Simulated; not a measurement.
# ScAl: straining the crystal, uniaxial strain along c

The task here is to estimate one member of a computed series from the others.

Method: DFT r2SCAN, scalar-relativistic, plane waves, PAW.

### Starting point

It takes space group Pm-3m (No. 221, cubic). The conventional cell has a = 3.369 Å, b = 3.369 Å, c = 3.369 Å, α = 90.00°, β = 90.00°, γ = 90.00°. Sc (site symmetry m-3m) has 8 Al at 2.92 Å as nearest neighbours. Al (site symmetry m-3m) has 8 Sc at 2.92 Å as nearest neighbours.

As a file:

```
CELL_PARAMETERS angstrom
3.36910 0.00000 0.00000
0.00000 3.36910 0.00000
0.00000 0.00000 3.36910
ATOMIC_POSITIONS crystal
Sc 0.50000 0.50000 0.50000
Al 0.00000 0.00000 0.00000
```

It goes back to an entry of the Materials Project, which need not be the stable form.

It is the result of an earlier relaxation at this level (volume 19.12 Å³/atom; gap on the mesh: none (metal)).

The unstrained cell comes from an earlier run at this level (2 atoms, E(σ→0) -2681.9649 eV, gap none (metal)).

The first run:

input.yaml reads:

```yaml
crystal:
  lattice:
    - [3.3859406007, 0.0, 0.0]
    - [0.0, 3.3859406007, 0.0]
    - [0.0, 0.0, 3.3017132226]
  atoms:
    - { symbol: Sc, position: [0.5, 0.5, 0.5] }
    - { symbol: Al, position: [0.0, 0.0, 0.0] }
basis:
  ecutwfc: 500
kpoints:
  mp_grid: { grid: [16, 16, 16] }
hamiltonian:
  xc: r2scan
scf:
  occupations: { method: gaussian, width: 0.1 }
output:
  forces: true
  stress: true
  eigenvalues: true
relax:
  adjacent_minimum: "off"
  f_tol: 0.008
  max_steps: 40
  cell: { stress_tol: 0.015, fix: [c, angles] }
```

Command:

```
$ dft run input.yaml --threads 1 --pin off --max-ram 2560MiB --backend cpu --events-out ev --progress --plain --runs-dir out
```

Steps of the session up to this table: Strain -2.0 %; Strain +2.0 %; At -4.0 %; Strain +4.0 %; At -6.0 %; At +6.0 %.

One of the session's tables, all rows but one given; the rest of the session is left out.

Lengths are those of the vectors of the cell that was run; stresses in GPa:

| strain (%) | ΔE (meV/atom) | a (Å) | b (Å) | c (Å) |
| --- | --- | --- | --- | --- |
| -6.0 | 11.6 | 3.457 | 3.457 | 3.167 |
| -4.0 | 5.0 | 3.428 | 3.428 | 3.234 |
| -2.0 | 1.2 | 3.398 | 3.398 | 3.302 |
| +0.0 | 0.0 | 3.369 | 3.369 | 3.369 |
| +2.0 | ? | ? | ? | ? |
| +4.0 | 2.9 | 3.314 | 3.314 | 3.504 |
| +6.0 | 5.5 | 3.286 | 3.286 | 3.571 |

**Question.** Estimate the row for strain (%) = +2.0.

Worked estimate for «ΔE (meV/atom)». A straight line through the neighbours (0.0, 0.0) and (4.0, 2.9) gives 0.0 + (2.9 − 0.0) × (2.0 − 0.0) / (4.0 − 0.0) = 1.4; a parabola fitted to 4 rows on both sides gives 0.8.

The run gave: ΔE (meV/atom): 0.9; a (Å): 3.342; b (Å): 3.342; c (Å): 3.436. In «ΔE (meV/atom)» the line misses by +0.5 and the parabola by -0.1.

ΔE is over the unstrained cell. Stress in GPa, positive in compression, on the Cartesian axes of the input. 

Wall times with 2 atoms in the input: r2SCAN single point, 20 s; r2SCAN cell relaxation (7 runs), 18 s to 4.3 min each. They ran on one thread of Arm Neoverse V1 or Intel Xeon at 2.5 GHz (Skylake/Cascade Lake). The times give a sense of scale, and aren't a controlled comparison. The hosts were shared, so the times are rough. The program was a development build.
